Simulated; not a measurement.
Runs of the program on BaFeO3. The structure is cubic, space group Pm-3m (No. 221). The conventional cell has a = 4.020 Å, b = 4.020 Å, c = 4.020 Å, α = 90.00°, β = 90.00°, γ = 90.00°. Ba (site symmetry m-3m) is surrounded by 12 O at 2.84 Å. Fe (site symmetry m-3m) is surrounded by 6 O at 2.01 Å. Around O (site symmetry 4/mmm) lie 2 Fe at 2.01 Å.

```csv
task,level,spin,cell,k mesh,cutoff (eV),smearing,points for each segment of the path,gap on the mesh (eV),pressure (GPa),moment (μB)
single point,PBE,"collinear, ferromagnetic start",as given,7 × 7 × 7,420,gaussian 0.014 eV,-,none,-5.9,3.88
band structure,r2SCAN,"non-collinear, ferromagnetic start, SOC",as given,5 × 5 × 5,500,fermi-dirac 0.05 eV,14,none,(a),4.00
single point,PBE,"collinear, ferromagnetic start",as given,7 × 7 × 7,420,gaussian 0.013 eV,-,none,-5.9,3.88
relaxation of cell and atoms,PBE+D3(BJ),"collinear, ferromagnetic start",relaxed,7 × 7 × 7,420,fermi-dirac 0.05 eV,-,-,0.0,3.81
```

Alike in all rows: potentials or basis built-in PAW.

Q: Fill in the values left out.

A: (a) -8.2.

Caveats: a cell with one magnetic atom can't hold antiferromagnetic order, which such compounds often take; semilocal functionals often make such compounds metallic where correlation or magnetic order opens a gap, which also shifts bond lengths (some runs); the magnetic or orbital state may not be the lowest (some runs); the PAW data sets come from PBE, with cores solved anew for the run's functional, which leaves a small shift of forces and pressure (some runs); the plane-wave basis is chosen anew once the cell has moved, so the energies of steps on either side of that aren't comparable (some runs).

A k mesh can miss the band edges, and rows without SOC leave out spin-orbit coupling on Ba.

A gap of «none» marks a metal or a gap under the smearing width.

Wall time of the runs with 5 atoms in the input: PBE single point (2 runs), 3.6 to 4.1 s each; PBE+D3(BJ) cell relaxation, 16 s; r2SCAN band structure with spin-orbit coupling, 98 s. They ran on 2 threads of Arm Neoverse V2. Launch command: `dft run input.yaml --threads 2 --pin off --max-ram 5632MiB --backend cpu --events-out ev --progress --plain --runs-dir out`. The times give a sense of scale, and aren't a controlled comparison. The hosts were shared, so the times are rough. The program was a development build.
